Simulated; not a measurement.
Here is a calculation.

input.yaml

```yaml
crystal:
  lattice:
    - [2.9379988584, 0.0, 0.0]
    - [-1.4689994292, 2.5443816477, 0.0]
    - [0.0, 0.0, 23.649]
  atoms:
    - { symbol: "N", position: [0.0, 0.0, 0.3171381454] }
    - { symbol: Ta, position: [0.3333333333, 0.6666666666, 0.3780920969] }
    - { symbol: "N", position: [0.0, 0.0, 0.4390460485] }
    - { symbol: Ta, position: [0.3333333333, 0.6666666666, 0.5] }
    - { symbol: "N", position: [0.0, 0.0, 0.5609539515] }
    - { symbol: Ta, position: [0.3333333333, 0.6666666666, 0.6219079031] }
    - { symbol: "N", position: [0.0, 0.0, 0.6828618546] }
hamiltonian:
  xc: pbe
  pseudopotentials: { kind: paw }
kpoints:
  mp_grid: { grid: [10, 10, 1] }
scf:
  occupations: { method: fermi_dirac, width: 0.05 }
output:
  forces: true
  eigenvalues: true
efield:
  axis: 3
  dipole_correction: true
  ramp_width: 0.04
```

Potentials or basis: built-in PAW.

The run is started by

```bash
$ dft run input.yaml --threads 4 --pin off --max-ram 11264MiB --backend cpu --events-out ev --progress --plain --runs-dir out
```

(1) What does it give for the dipole across the slab?

(2) Predict the largest force.

(3) Estimate the band gap on the k mesh.

Answers

(1) 0.000 e·Å.

(2) 7.204 eV/Å.

(3) none (metal or under the smearing width).

Time and hardware: the PBE single point behind this (7 atoms in its input) took 3.1 s (wall time) on 4 threads of Arm Neoverse V1, with a peak memory of 0.46 GiB. The host was shared, and the program was a development build.
